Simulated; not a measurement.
The system is WS2.

```
CELL_PARAMETERS angstrom
1.57900 0.91164 6.16333
-1.57900 0.91164 6.16333
0.00000 -1.82327 6.16333
ATOMIC_POSITIONS crystal
W 0.00000 0.00000 0.00000
S 0.75030 0.75030 0.75030
S 0.58100 0.58100 0.58100
```

Measurements of this composition are mostly on another form, of space group No. 194.

Base run:

* Program: an electronic-structure code
* Functional: PBE
* Potentials or basis: all-electron LAPW, scalar-relativistic
* Cutoff: 289 eV (chosen from the basis error)
* Basis error allowed: 0.001 eV/atom
* k mesh: 10 × 10 × 10
* Occupations: fermi-dirac, width 0.05 eV
* Spin: no spin polarisation

Its results: band gap on the k mesh 1.07 eV, indirect (least direct gap 2.24 eV); pressure 4.6 GPa; largest force 0.610 eV/Å.

**Question.** The run is repeated on the same cell with these changes: functional from PBE to r2SCAN; basis error allowed from 0.001 eV/atom to 0.002 eV/atom. What comes out?

**Answer.** Band gap on the k mesh 1.18 eV, indirect (least direct gap 2.37 eV); pressure 2.6 GPa; largest force 0.621 eV/Å.

Caveats: spin-orbit coupling is left out, which moves the levels of the heavy elements.

A k mesh can miss the band edges.

The runs don't all hold the same shells in valence.

Wall times with 3 atoms in the input: r2SCAN band structure, 69 s on 2 threads of Arm Neoverse V2; PBE single point, 79 s on 2 threads of Arm Neoverse V1. The times give a sense of scale, and aren't a controlled comparison. The hosts were shared, so the times are rough. The program was a development build.
